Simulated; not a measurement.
**AgI: the effect of functional**

The system is AgI.

```
I Ag
1.0
     0.00000    3.27909    3.27909
     3.27909    0.00000    3.27909
     3.27909    3.27909    0.00000
I Ag
1 1
Direct
  0.75000 0.75000 0.75000
  0.00000 0.00000 0.00000
```

Measurements of this composition are mostly on another form, of space group No. 229.

The cell isn't the ideal one: volume scaled by 1.04.

Alike in all runs:

```yaml
Program: an electronic-structure code
Task: single point
Potentials_or_basis: all-electron LAPW, scalar-relativistic
Cutoff: 243 eV (chosen from the basis error)
Basis_error_allowed: 0.001 eV/atom
k_mesh: 7 × 7 × 7
Occupations: fermi-dirac, width 0.05 eV
Spin: no spin polarisation
```

```csv
functional,gap on the mesh (eV),pressure (GPa)
LDA,1.05,-3.1
PBEsol,?,?
r2SCAN,1.83,0.2
```

Question: What does the run with functional PBEsol give?

Answer: gap on the mesh 1.20 eV; pressure -1.5 GPa.

Caveats: spin-orbit coupling is left out, which moves the levels of the heavy elements.

Runs at the PBE level aren't shown here.

Wall-clock times with 2 atoms in the input: PBEsol single point, 11 s; LDA single point, 14 s; r2SCAN single point, 15 s. They ran on one thread of Intel Xeon at 2.7 GHz. This isn't a like-for-like benchmark. The hosts were shared, and the program was a development build.
